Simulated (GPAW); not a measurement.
Runs of GPAW 26.7.0 on Re. It takes space group P6_3/mmc (No. 194, hexagonal). Conventional cell: a = 2.761 Å, b = 2.761 Å, c = 4.458 Å, α = 90.00°, β = 90.00°, γ = 120.00°. Re (site symmetry -6m2) is surrounded by 12 Re at 2.74 to 2.76 Å. 

```tsv
task	level	potentials or basis	cell	k mesh	optimizer	fmax	max steps	gap on the mesh (eV)	pressure (GPa)	V0 of scaled cells (Å³/atom)	B0 (GPa)
single point	PBE	GPAW PAW data sets (gpaw-data 1.2.1), pw	atoms moved at random, drawn with an rms of 0.05 Å	11 × 11 × 6	-	-	-	none	6.8	-	-
equation of state	LDA	PAW data sets generated in the run's folder for this functional, pw	as given	8 × 8 × 4	-	-	-	-	-	(a)	400
single point	PBE	GPAW PAW data sets (gpaw-data 1.2.1), pw	as given	11 × 11 × 6	-	-	-	none	5.4	-	-
relaxation of cell and atoms	TASK	GPAW PAW data sets (gpaw-data 1.2.1), pw	relaxed	8 × 8 × 4	LBFGS	0.02 eV/Å	40	none	-0.1	-	-
equation of state	PBE	GPAW PAW data sets (gpaw-data 1.2.1), pw	as given	11 × 11 × 6	-	-	-	-	-	(b)	363
```

Alike in all rows: no spin polarisation; cutoff (eV) 600; smearing fermi-dirac 0.05 eV.

Problem. Estimate the missing entries.

Solution. (a) 14.27; (b) 14.93.

Caveats: the cell was scaled at fixed shape and fractional positions, which overstates the stiffness of a crystal with free parameters, most of all of layers and chains (some runs); the real-space grid changes only in steps as the cell moves (some runs); the PAW data sets were made with another functional, which shifts forces and pressure a little (some runs).

A k mesh can miss the band edges, and the runs leave out spin-orbit coupling on Re.

A gap of «none» marks a metal or a gap under the smearing width.

Wall time of the runs with 2 atoms in the input: LDA equation of state, 82 s; PBE single point (2 runs), 38 s to 2.8 min each; PBE equation of state, 4.2 min; TASK cell relaxation, 4.2 min. They ran on one thread of Arm Neoverse V1 or Arm Neoverse V2. The times give a sense of scale, and aren't a controlled comparison. The hosts were shared, so the times are rough.
